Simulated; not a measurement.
NbTe2:

```
Te Nb
1.0
     3.72046    0.00000    0.00000
    -1.86023    3.22202    0.00000
     0.00000    0.00000    7.14827
Te Nb
2 1
Direct
  0.33333 0.66667 0.25437
  0.66667 0.33333 0.74563
  0.00000 0.00000 0.00000
```

Measurements of this composition are mostly on another form, of space group No. 12.

* Program: an electronic-structure code
* Task: relaxation of cell and atoms
* Functional: PBE
* Potentials or basis: built-in PAW
* Cutoff: 420 eV (not typed: the program's choice for these potentials)
* k mesh: 8 × 8 × 4
* Occupations: fermi-dirac, width 0.05 eV
* Spin: no spin polarisation

At the start: volume 28.56 Å³/atom.

Question: Where does the relaxation end?

Answer: It ends after 5 steps and the volume is 28.18 Å³/atom (-1.3 %); space group P-3m1 (No. 164, to 0.05 Å).

The path:
| step | energy change (eV) | largest force (eV/Å) | volume (Å³) |
| --- | --- | --- | --- |
| 1 | 0.0000 | 0.1044 | 85.69 |
| 2 | -0.0069 | 0.0039 | 84.30 |
| 3 | -0.0071 | 0.0001 | 84.28 |
| 4 | -0.0071 | 0.0054 | 84.55 |
| 5 | -0.0069 | 0.0053 | 84.55 |

Final structure:
```yaml
crystal:
  lattice:
    - [3.68201, 0.00000, 0.00000]
    - [-1.84101, 3.18872, 0.00000]
    - [0.00000, 0.00000, 7.20091]
  atoms:
    - { symbol: Te, position: [0.33333, 0.66667, 0.25624] }
    - { symbol: Te, position: [0.66667, 0.33333, 0.74376] }
    - { symbol: Nb, position: [0.00000, 0.00000, 0.00000] }
```

Caveat: the plane-wave basis is chosen anew once the cell has moved, so the energies of steps on either side of that aren't comparable; this functional lacks dispersion, which binds the layers, so the pressure and a relaxed spacing across them are unreliable.

Timing: the PBE cell relaxation behind this (3 atoms in its input) took 11 s of wall time on 2 threads of Intel Xeon 6975P-C (Granite Rapids), with a peak memory of 0.47 GiB. Launch command: `dft run input.yaml --threads 2 --pin off --max-ram 5632MiB --backend cpu --events-out ev --progress --plain --runs-dir out`. The host was shared, and the program was a development build.
